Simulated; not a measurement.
What moves the field gradients of Ba4Ta2O9?

Cell of run 1: an entry of the Crystallography Open Database (COD).

```xyz
30
Lattice="6.1885 0.0000 0.0000 -3.0943 5.3594 0.0000 0.0000 0.0000 16.1277" Properties=species:S:1:pos:R:3 pbc="T T T"
Ba    0.0000    0.0000    4.0319
Ba    0.0000    0.0000   12.0958
Ba    0.0000    3.5729    1.9240
Ba    3.0943    1.7865    9.9879
Ba    3.0943    1.7865   14.2037
Ba    0.0000    3.5729    6.1398
Ba    0.0000    0.0000    0.0000
Ba    0.0000    0.0000    8.0639
Ta    0.0000    3.5729   13.5892
Ta    3.0943    1.7865    5.5254
Ta    3.0943    1.7865    2.5385
Ta    0.0000    3.5729   10.6023
O     3.2202    0.2460    4.0319
O     1.3971    2.9118   12.0958
O     4.3654    2.6658    4.0319
O    -0.1259    5.1134   12.0958
O     1.6972    2.4476    4.0319
O    -1.2711    2.6936   12.0958
O     2.8693    3.4241    1.6857
O    -1.5307    4.1970    9.7495
O     1.7885    0.7728    1.6857
O     0.2250    1.9353    9.7495
O     4.6250    1.1625    1.6857
O     1.3058    4.5866    9.7495
O     0.2250    1.9353   14.4420
O     4.6250    1.1625    6.3782
O     1.3058    4.5866   14.4420
O     2.8693    3.4241    6.3782
O    -1.5307    4.1970   14.4420
O     1.7885    0.7728    6.3782
```

Atoms are numbered from 1 in the order listed; like atoms form one site, named after its first atom.

Relaxed positions (PBE, cell held):

```
CELL_PARAMETERS angstrom
6.18852 0.00000 0.00000
-3.09426 5.35942 0.00000
0.00000 0.00000 16.12770
ATOMIC_POSITIONS crystal
Ba 0.00000 0.00000 0.25000
Ba 0.00000 0.00000 0.75000
Ba 0.33333 0.66667 0.13107
Ba 0.66667 0.33333 0.63107
Ba 0.66667 0.33333 0.86893
Ba 0.33333 0.66667 0.36893
Ba 0.00000 0.00000 0.00000
Ba 0.00000 0.00000 0.50000
Ta 0.33333 0.66667 0.84266
Ta 0.66667 0.33333 0.34266
Ta 0.66667 0.33333 0.15734
Ta 0.33333 0.66667 0.65734
O 0.58562 0.04965 0.25000
O 0.53597 0.58562 0.75000
O 0.95035 0.53597 0.25000
O 0.41438 0.95035 0.75000
O 0.46403 0.41438 0.25000
O 0.04965 0.46403 0.75000
O 0.73894 0.63827 0.10482
O 0.10067 0.73894 0.60482
O 0.36173 0.10067 0.10482
O 0.26106 0.36173 0.60482
O 0.89933 0.26106 0.10482
O 0.63827 0.89933 0.60482
O 0.26106 0.36173 0.89518
O 0.89933 0.26106 0.39518
O 0.63827 0.89933 0.89518
O 0.73894 0.63827 0.39518
O 0.10067 0.73894 0.89518
O 0.36173 0.10067 0.39518
```

All runs are DFT with the program (plane waves and PAW, scalar-relativistic unless spin–orbit coupling is named, Γ-centred meshes, Fermi–Dirac smearing where given) in this cell.

Run 1: PBE, atoms as given; 420 eV, 4×4×2 k-points, smearing 0.02 eV.
Run 2: PBE, atoms relaxed; 420 eV, 4×4×2 k-points, smearing 0.02 eV.
Run 3: r2SCAN, at the relaxed atoms; 500 eV, 4×4×2 k-points, smearing 0.02 eV.
Run 4: PBE with spin–orbit coupling, at the relaxed atoms; 420 eV, 4×4×2 k-points, smearing 0.02 eV.

```csv
run,Ba1 V_zz (η),Ba3 V_zz (η),Ba7 V_zz (η),Ta V_zz (η),O19 V_zz (η)
1,2.93 (0.00),8.79 (0.00),-16.89 (0.00),15.34 (0.00),-2.57 (0.44)
2,7.82 (0.00),15.75 (0.00),-11.56 (0.00),17.72 (0.00),-1.21 (0.83)
3,?,?,?,?,?
4,7.86 (0.00),15.81 (0.00),-11.57 (0.00),17.99 (0.00),-1.17 (0.86)
```

V_zz in 10²¹ V/m²; 5 of the 6 sets of like atoms are followed.

Question: Estimate the row of run 3.

Answer: Ba1: 8.07 (0.00); Ba3: 16.19 (0.00); Ba7: -11.83 (0.00); Ta: 17.72 (0.00); O19: 1.18 (0.96). It lies nearest to run 4, from whose tensors on these sites it differs by 0.39 at most (largest principal value of the difference, on Ba3). Taken one at a time, the positions of the atoms (as given or relaxed) move the tensors on these sites by up to 6.96 (largest principal value of the change, on Ba3), the functional (r2SCAN with its higher cutoff) by 0.45 (Ba3), spin–orbit coupling by 0.27 (Ta). On some sites the largest principal value moves to another axis from run to run, and the sign of V_zz can flip with it.

With these PAW files V_zz is typically within 2 to 3 % of all-electron values, but misses above 10 % occur on Ta. In runs 1, 3 the atoms aren't at the calculated equilibrium (largest force 1.7, 0.43 eV/Å).

Run times: 4 timed runs behind this (inputs of 30 atoms) took 60 s to 15 min of wall time each, on one thread of Intel Xeon Platinum 8259CL (Skylake/Cascade Lake). Launch command: `dft run input.yaml --threads 1 --pin off --max-ram 3072MiB --backend cpu --events-out ev --progress --plain --runs-dir out`. The hosts were shared, so the times are rough. The program was a development build.
